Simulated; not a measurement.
Starting structure of a cell relaxation (symmetry kept):

```
Nb Cu Se
1.0
     3.47150    0.00000    0.00000
    -1.73575    3.00641    0.00000
     0.00000    0.00000   13.17821
Nb Cu Se
2 1 4
Direct
  0.00000 0.00000 0.26509
  0.66667 0.33333 0.73773
  0.00000 0.00000 0.03717
  0.00000 0.00000 0.61321
  0.66667 0.33333 0.39013
  0.66667 0.33333 0.13756
  0.00000 0.00000 0.86311
```

These are results of DFT PBE+D3(BJ), scalar-relativistic, plane waves, PAW, not measurements.

Cutoff 420 eV; k points 12×12×4 on the computed 7-atom cell (Γ-centred); Gaussian smearing, width 0.10 eV; no spin polarisation.

Task: What does it relax to?

Result: The volume is unchanged to within 0.01 Å³/atom to 19.65 Å³/atom, and the energy changes by under 0.1 meV/atom. Final structure:
```cif
data_structure
_symmetry_space_group_name_H-M 'P3m1'
_symmetry_Int_Tables_number 156
_cell_length_a 3.4715
_cell_length_b 3.4715
_cell_length_c 13.1782
_cell_angle_alpha 90.000
_cell_angle_beta 90.000
_cell_angle_gamma 120.000
_cell_volume 137.54
loop_
_atom_site_label
_atom_site_type_symbol
_atom_site_symmetry_multiplicity
_atom_site_Wyckoff_symbol
_atom_site_fract_x
_atom_site_fract_y
_atom_site_fract_z
_atom_site_occupancy
Nb1 Nb 1 a 0.00000 0.00000 0.26509 1
Nb2 Nb 1 c 0.66667 0.33333 0.73773 1
Cu1 Cu 1 a 0.00000 0.00000 0.03717 1
Se1 Se 1 a 0.00000 0.00000 0.61321 1
Se2 Se 1 c 0.66667 0.33333 0.39013 1
Se3 Se 1 c 0.66667 0.33333 0.13756 1
Se4 Se 1 a 0.00000 0.00000 0.86311 1
```

Spin polarisation was left out, and a magnetic state may lie lower.

Cost: 1 run of about 4.5 core-minutes, on Arm Neoverse N1 (shared hosts).